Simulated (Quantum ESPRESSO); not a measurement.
The system is HgS.

```
CELL_PARAMETERS angstrom
0.00000 2.79076 2.79076
2.79076 0.00000 2.79076
2.79076 2.79076 0.00000
ATOMIC_POSITIONS crystal
Hg 0.00000 0.00000 0.00000
S 0.50000 0.50000 0.50000
```

Measurements of this composition are mostly on another form, of space group No. 152.

Base run:

- Program: Quantum ESPRESSO 7.5
- Functional: SCAN
- Potentials or basis: SG15 PBE 1.2
- Cutoff: 898 eV
- Density cutoff: 3592 eV
- k mesh: 6 × 6 × 6
- Occupations: fermi-dirac, width 0.05 eV
- Spin: no spin polarisation

Its results: band gap on the k mesh none (metal or under the smearing width); pressure -2.8 GPa.

Question: After a change of settings the same cell gave: band gap on the k mesh none (metal or under the smearing width); pressure -2.2 GPa. Which change was it?
A. functional from SCAN to AM05; k mesh from 6 × 6 × 6 to 8 × 8 × 8
B. functional from SCAN to LDA; k mesh from 6 × 6 × 6 to 8 × 8 × 8
C. functional from SCAN to PBEsol; k mesh from 6 × 6 × 6 to 8 × 8 × 8
D. functional from SCAN to revTPSS

Answer: D.

Caveats: the potentials were made for another functional, which shifts forces and pressure; spin-orbit coupling is left out, which moves the levels of the heavy elements.

Runs at the PBE level aren't shown here.

Cost: 8 timed runs behind this (inputs of 2 atoms) took 76 s to 8.3 min of wall time each (median 4.7 min), on one thread of Arm Neoverse V1. For example: LDA band structure, 78 s; PBEsol band structure, 83 s; SCAN band structure, 8.2 min; revTPSS band structure, 8.3 min. This isn't a like-for-like benchmark. The hosts were shared with other jobs, which can slow a run.
